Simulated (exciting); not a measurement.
# LaBi (Fm-3m) in exciting: reference runs

How does LaBi come out in PBEsol? The cell is run as given, and energy against volume gives the equilibrium volume and stiffness.

All numbers are computed with exciting sodium; they aren't measurements. Logs are shortened: lines on timing, memory, paths and dates and some standing lists are left out, and cuts for length are marked.

**Measured values to compare with.**

From “Tuning the electronic and the crystalline structure of LaBi by pressure”, 2016, arxiv:1607.03560, for a powder of LaBi: bulk modulus 52 ± 1 GPa.

The runs below are set against these values where they give the same quantity.

## 1. Starting point

Symmetry: Fm-3m, No. 225, cubic system. Conventional cell: a = 6.565 Å, b = 6.565 Å, c = 6.565 Å, α = 90.00°, β = 90.00°, γ = 90.00°. Bi (site symmetry m-3m) has 6 La at 3.28 Å as nearest neighbours. La (site symmetry m-3m) is surrounded by 6 Bi at 3.28 Å.

## 2. Single point, PBEsol

Contents of input.xml:

```xml
<input>
  <title>LaBi</title>
  <structure speciespath="./" tshift="false">
    <crystal scale="1">
      <basevect>0.000000000000 6.203026004084 6.203026004084</basevect>
      <basevect>6.203026004084 0.000000000000 6.203026004084</basevect>
      <basevect>6.203026004084 6.203026004084 0.000000000000</basevect>
    </crystal>
    <species speciesfile="Bi.xml" rmt="2.3">
      <atom coord="0.500000000000 0.500000000000 0.500000000000"/>
    </species>
    <species speciesfile="La.xml" rmt="2.3">
      <atom coord="0.000000000000 0.000000000000 0.000000000000"/>
    </species>
  </structure>
  <groundstate do="fromscratch" ngridk="7 7 7" rgkmax="9.5" gmaxvr="14" lmaxapw="10" lmaxmat="10" lmaxvr="8" xctype="GGA_PBE_SOL" stype="Fermi Dirac" swidth="0.00183747" nempty="16" ValenceRelativity="iora*" epsengy="1e-05" epspot="1e-05" maxscl="60" tforce="true" outputlevel="normal"/>
  <properties>
    <chargedensityplot>
      <plot3d>
        <box grid="24 24 24">
          <origin coord="0 0 0"/>
          <point coord="1 0 0"/>
          <point coord="0 1 0"/>
          <point coord="0 0 1"/>
        </box>
      </plot3d>
    </chargedensityplot>
    <elfplot>
      <plot3d>
        <box grid="24 24 24">
          <origin coord="0 0 0"/>
          <point coord="1 0 0"/>
          <point coord="0 1 0"/>
          <point coord="0 0 1"/>
        </box>
      </plot3d>
    </elfplot>
    <exccplot>
      <plot3d>
        <box grid="24 24 24">
          <origin coord="0 0 0"/>
          <point coord="1 0 0"/>
          <point coord="0 1 0"/>
          <point coord="0 0 1"/>
        </box>
      </plot3d>
    </exccplot>
  </properties>
</input>
```

Potentials or basis: all-electron LAPW+lo, shipped species files, valence relativity iora*.

Launch:

```sh
$ OMP_NUM_THREADS=1 exciting_smp
```

INFO.OUT:

```text
================================================================================
EXCITING SODIUM started
[... 10 lines left out ...]

 Lattice vectors (cartesian) :
      0.0000000000      6.2030260041      6.2030260041
      6.2030260041      0.0000000000      6.2030260041
      6.2030260041      6.2030260041      0.0000000000

 Reciprocal lattice vectors (cartesian) :
     -0.5064613064      0.5064613064      0.5064613064
      0.5064613064     -0.5064613064      0.5064613064
      0.5064613064      0.5064613064     -0.5064613064

 Unit cell volume                           :     477.3542582666
 Brillouin zone volume                      :       0.5196354890

 Species :    1 (Bi)
     parameters loaded from                 :    Bi.xml
     name                                   :    bismuth
     nuclear charge                         :     -83.00000000
     electronic charge                      :      83.00000000
     atomic mass                            :  380947.92830000
     muffin-tin radius                      :       2.30000000
     # of radial points in muffin-tin       :     450

     atomic positions (lattice) :
       1 :   0.50000000  0.50000000  0.50000000

 Species :    2 (La)
     parameters loaded from                 :    La.xml
     name                                   :    lanthanum
     nuclear charge                         :     -57.00000000
     electronic charge                      :      57.00000000
     atomic mass                            :  253209.23640000
     muffin-tin radius                      :       2.30000000
     # of radial points in muffin-tin       :     450

     atomic positions (lattice) :
       1 :   0.00000000  0.00000000  0.00000000

 Total number of atoms per unit cell        :       2

 Spin treatment                             :    spin-unpolarised

 Number of Bravais lattice symmetries       :      48
 Number of crystal symmetries               :      48

 k-point grid                               :       7    7    7
 Total number of k-points                   :      20
 k-point set is reduced with crystal symmetries

 R^MT_min * |G+k|_max (rgkmax)              :       9.50000000
 Species with R^MT_min                      :       1 (Bi)
 Maximum |G+k| for APW functions            :       4.13043478
 Maximum |G| for potential and density      :      14.00000000

 G-vector grid sizes                        :      40    40    40
 Total number of G-vectors                  :   22219

 Maximum angular momentum used for
     APW functions                          :      10
     computing H and O matrix elements      :      10
     potential and density                  :       8
     inner part of muffin-tin               :       2

 Total nuclear charge                       :    -140.00000000
 Total electronic charge                    :     140.00000000
 Total core charge                          :     114.00000000
 Total valence charge                       :      26.00000000

 Number of empty states                     :      16
 Total number of valence states             :      30

 Maximum Hamiltonian size                   :     604
 Maximum number of plane-waves              :     577
 Total number of local-orbitals             :      27

 Exchange-correlation type                  :      22
     PBEsol, Phys. Rev. Lett. 100, 136406 (2008)
     Generalised gradient approximation (GGA)

[... 20 lines left out ...]
+ SCF iteration number :    1                                                  +
++++++++++++++++++++++++++++++++++++++++++++++++++++++++++++++++++++++++++++++++
 Total energy                               :    -30067.80831970
 _______________________________________________________________
 Fermi energy                               :         0.27564051
 Kinetic energy                             :     34327.32593536
 Coulomb energy                             :    -63801.35543406
 Exchange energy                            :      -584.51195577
 Correlation energy                         :        -9.26686524

 DOS at Fermi energy (states/Ha/cell)       :         8.18343918

 Electron charges :
     core                                   :       114.00000000
     core leakage                           :         0.01158950
     valence                                :        26.00000000
     interstitial                           :         6.83260210
     charge in muffin-tin spheres :
                  atom     1    Bi          :        79.94684057
                  atom     2    La          :        53.22055734
     total charge in muffin-tins            :       133.16739790
     total charge                           :       140.00000000

++++++++++++++++++++++++++++++++++++++++++++++++++++++++++++++++++++++++++++++++
+ SCF iteration number :    2                                                  +
++++++++++++++++++++++++++++++++++++++++++++++++++++++++++++++++++++++++++++++++
 Total energy                               :    -30069.55712384
 _______________________________________________________________
 Fermi energy                               :         0.27697534
 Kinetic energy                             :     34326.38487457
 Coulomb energy                             :    -63802.13119176
 Exchange energy                            :      -584.54343331
 Correlation energy                         :        -9.26737332

 DOS at Fermi energy (states/Ha/cell)       :         8.18030192

 Electron charges :
     core                                   :       114.00000000
     core leakage                           :         0.01151401
     valence                                :        26.00000000
     interstitial                           :         6.82683271
     charge in muffin-tin spheres :
                  atom     1    Bi          :        79.94103054
                  atom     2    La          :        53.23213675
     total charge in muffin-tins            :       133.17316729
     total charge                           :       140.00000000
[... 354 lines left out ...]
++++++++++++++++++++++++++++++++++++++++++++++++++++++++++++++++++++++++++++++++
+ SCF iteration number :   15                                                  +
++++++++++++++++++++++++++++++++++++++++++++++++++++++++++++++++++++++++++++++++
 Total energy                               :    -30070.31062271
 _______________________________________________________________
 Fermi energy                               :         0.28126681
 Kinetic energy                             :     34325.89061615
 Coulomb energy                             :    -63802.36955473
 Exchange energy                            :      -584.56375617
 Correlation energy                         :        -9.26792797

 DOS at Fermi energy (states/Ha/cell)       :         8.30642963

 Electron charges :
     core                                   :       114.00000000
     core leakage                           :         0.01140295
     valence                                :        26.00000000
     interstitial                           :         6.82652253
     charge in muffin-tin spheres :
                  atom     1    Bi          :        79.93013999
                  atom     2    La          :        53.24333747
     total charge in muffin-tins            :       133.17347747
     total charge                           :       140.00000000

 RMS change in effective potential (target) :  0.899343E-08  ( 0.100000E-04)
 Absolute change in total energy   (target) :  0.633447E-05  ( 0.100000E-04)
 Charge distance                   (target) :  0.206615E-08  ( 0.100000E-04)
 Abs. change in max-nonIBS-force   (target) :   0.00000      ( 0.500000E-04)

++++++++++++++++++++++++++++++++++++++++++++++++++++++++++++++++++++++++++++++++
| Convergency criteria checked for the last 2 iterations                       +
| Convergence targets achieved. Performing final SCF iteration                 +
++++++++++++++++++++++++++++++++++++++++++++++++++++++++++++++++++++++++++++++++
 Total energy                               :    -30070.31062266
 _______________________________________________________________
 Fermi energy                               :         0.28126681
 Kinetic energy                             :     34325.89061680
 Coulomb energy                             :    -63802.36955530
 Exchange energy                            :      -584.56375618
 Correlation energy                         :        -9.26792797

 DOS at Fermi energy (states/Ha/cell)       :         8.30644136

 Electron charges :
     core                                   :       114.00000000
     core leakage                           :         0.01140295
     valence                                :        26.00000000
     interstitial                           :         6.82652255
     charge in muffin-tin spheres :
                  atom     1    Bi          :        79.93013997
                  atom     2    La          :        53.24333748
     total charge in muffin-tins            :       133.17347745
     total charge                           :       140.00000000

++++++++++++++++++++++++++++++++++++++++++++++++++++++++++++++++++++++++++++++++
+ Self-consistent loop stopped                                                 +
++++++++++++++++++++++++++++++++++++++++++++++++++++++++++++++++++++++++++++++++
 STATE.OUT is written

--------------------------------------------------------------------------------
- Writing atomic positions and forces                                          -
--------------------------------------------------------------------------------

 Atomic positions (lattice) :
 atom     1  Bi  :     0.50000000    0.50000000    0.50000000
 atom     2  La  :     0.00000000    0.00000000    0.00000000

 Total atomic forces including IBS (cartesian) :
 atom     1  Bi  :     0.00000000    0.00000000    0.00000000
 atom     2  La  :     0.00000000    0.00000000    0.00000000

 Atomic force components including IBS (cartesian) :
 atom     1  Bi  :    -0.00000000    0.00000000    0.00000000   HF force
                 :     0.00000000   -0.00000000   -0.00000000   core correction
                 :    -0.00000000    0.00000000    0.00000000   IBS correction
 atom     2  La  :     0.00000000   -0.00000000   -0.00000000   HF force
                 :    -0.00000000    0.00000000    0.00000000   core correction
                 :     0.00000000   -0.00000000   -0.00000000   IBS correction

********************************************************************************
[... 7 lines left out ...]
| EXCITING SODIUM stopped                                                      =
================================================================================
```

Wall time 2.2 min (1 thread of Intel Xeon Platinum 8488C (Sapphire Rapids), shared host); peak memory 0.17 GiB.

Results:

| Quantity | Value |
| --- | --- |
| Free energy | -818254.8395 eV |
| Band gap on the k mesh | none (metal or under the smearing width) |
| All electrons inside the program's atomic spheres | Bi 79.93; La 53.24 (radii Bi 2.3, La 2.3 bohr) |

Caveat: the log's total energy holds no entropy term; the free energy is that total less TS from the occupations; spin-orbit coupling is left out, which moves the levels of the heavy elements.

## 3. Equation of state, PBEsol, 33.25 Å³/atom (volume scaled by 0.94)

Contents of input.xml:

```xml
<input>
  <title>LaBi</title>
  <structure speciespath="./" tshift="false">
    <crystal scale="1">
      <basevect>0.000000000000 6.076398105680 6.076398105680</basevect>
      <basevect>6.076398105680 0.000000000000 6.076398105680</basevect>
      <basevect>6.076398105680 6.076398105680 0.000000000000</basevect>
    </crystal>
    <species speciesfile="Bi.xml" rmt="2.3">
      <atom coord="0.500000000000 0.500000000000 0.500000000000"/>
    </species>
    <species speciesfile="La.xml" rmt="2.3">
      <atom coord="0.000000000000 0.000000000000 0.000000000000"/>
    </species>
  </structure>
  <groundstate do="fromscratch" ngridk="7 7 7" rgkmax="9.5" gmaxvr="14" lmaxapw="10" lmaxmat="10" lmaxvr="8" xctype="GGA_PBE_SOL" stype="Fermi Dirac" swidth="0.00183747" nempty="16" ValenceRelativity="iora*" epsengy="1e-05" epspot="1e-05" maxscl="60" outputlevel="normal"/>
</input>
```

Potentials or basis: all-electron LAPW+lo, shipped species files, valence relativity iora*.

Launch:

```sh
$ OMP_NUM_THREADS=1 exciting_smp
```

It took 98 s on 1 thread of Intel Xeon Platinum 8488C (Sapphire Rapids), shared host; peak memory 0.16 GiB.

The run converged. Its results:

- Free energy: -818254.7960 eV
- Band gap on the k mesh: none (metal or under the smearing width)
- All electrons inside the program's atomic spheres: Bi 79.96; La 53.27 (radii Bi 2.3, La 2.3 bohr)

Caveat: the log's total energy holds no entropy term; the free energy is that total less TS from the occupations; spin-orbit coupling is left out, which moves the levels of the heavy elements.

## 4. Equation of state, PBEsol, 33.95 Å³/atom (volume scaled by 0.96)

input.xml, as its differences from that of step 3:

```diff
@@ -4,5 +4,5 @@
     <crystal scale="1">
-      <basevect>0.000000000000 6.076398105680 6.076398105680</basevect>
-      <basevect>6.076398105680 0.000000000000 6.076398105680</basevect>
-      <basevect>6.076398105680 6.076398105680 0.000000000000</basevect>
+      <basevect>0.000000000000 6.119191051471 6.119191051471</basevect>
+      <basevect>6.119191051471 0.000000000000 6.119191051471</basevect>
+      <basevect>6.119191051471 6.119191051471 0.000000000000</basevect>
     </crystal>
```

Potentials or basis: all-electron LAPW+lo, shipped species files, valence relativity iora*.

Launch:

```sh
$ OMP_NUM_THREADS=1 exciting_smp
```

INFO.OUT:

```text
================================================================================
EXCITING SODIUM started
[... 10 lines left out ...]

 Lattice vectors (cartesian) :
      0.0000000000      6.1191910515      6.1191910515
      6.1191910515      0.0000000000      6.1191910515
      6.1191910515      6.1191910515      0.0000000000

 Reciprocal lattice vectors (cartesian) :
     -0.5133999947      0.5133999947      0.5133999947
      0.5133999947     -0.5133999947      0.5133999947
      0.5133999947      0.5133999947     -0.5133999947

 Unit cell volume                           :     458.2600879377
 Brillouin zone volume                      :       0.5412869678

 Species :    1 (Bi)
     parameters loaded from                 :    Bi.xml
     name                                   :    bismuth
     nuclear charge                         :     -83.00000000
     electronic charge                      :      83.00000000
     atomic mass                            :  380947.92830000
     muffin-tin radius                      :       2.30000000
[... 50 lines left out ...]
 Maximum Hamiltonian size                   :     583
 Maximum number of plane-waves              :     556
 Total number of local-orbitals             :      27

 Exchange-correlation type                  :      22
     PBEsol, Phys. Rev. Lett. 100, 136406 (2008)
     Generalised gradient approximation (GGA)

[... 20 lines left out ...]
+ SCF iteration number :    1                                                  +
++++++++++++++++++++++++++++++++++++++++++++++++++++++++++++++++++++++++++++++++
 Total energy                               :    -30067.47600113
 _______________________________________________________________
 Fermi energy                               :         0.29184682
 Kinetic energy                             :     34327.68598207
 Coulomb energy                             :    -63801.35795700
 Exchange energy                            :      -584.53199509
 Correlation energy                         :        -9.27203112
[... 346 lines left out ...]
 RMS change in effective potential (target) :  0.761007E-09  ( 0.100000E-04)
 Absolute change in total energy   (target) :  0.663590E-05  ( 0.100000E-04)
 Charge distance                   (target) :  0.229820E-08  ( 0.100000E-04)

++++++++++++++++++++++++++++++++++++++++++++++++++++++++++++++++++++++++++++++++
| Convergency criteria checked for the last 2 iterations                       +
| Convergence targets achieved. Performing final SCF iteration                 +
++++++++++++++++++++++++++++++++++++++++++++++++++++++++++++++++++++++++++++++++
 Total energy                               :    -30070.30995931
 _______________________________________________________________
 Fermi energy                               :         0.29753912
 Kinetic energy                             :     34325.99999381
 Coulomb energy                             :    -63802.45011494
 Exchange energy                            :      -584.58679433
 Correlation energy                         :        -9.27304385

 DOS at Fermi energy (states/Ha/cell)       :         9.34261618

 Electron charges :
     core                                   :       114.00000000
     core leakage                           :         0.01142298
     valence                                :        26.00000000
     interstitial                           :         6.79248494
     charge in muffin-tin spheres :
                  atom     1    Bi          :        79.94710193
                  atom     2    La          :        53.26041313
     total charge in muffin-tins            :       133.20751506
     total charge                           :       140.00000000

++++++++++++++++++++++++++++++++++++++++++++++++++++++++++++++++++++++++++++++++
[... 12 lines left out ...]
| EXCITING SODIUM stopped                                                      =
================================================================================
```

WARNINGS.OUT:

```text
Inversion symmetry is present. Consider using input%groundstate%solver%type = "inversionsymmetry"
```

It took 96 s on 1 thread of Intel Xeon Platinum 8488C (Sapphire Rapids), shared host; peak memory 0.16 GiB.

What came out:

| Quantity | Value |
| --- | --- |
| Free energy | -818254.8218 eV |
| Band gap on the k mesh | none (metal or under the smearing width) |
| All electrons inside the program's atomic spheres | Bi 79.95; La 53.26 (radii Bi 2.3, La 2.3 bohr) |

Caveat: the log's total energy holds no entropy term; the free energy is that total less TS from the occupations; spin-orbit coupling is left out, which moves the levels of the heavy elements.

(Part 1 of 2 ends here.)
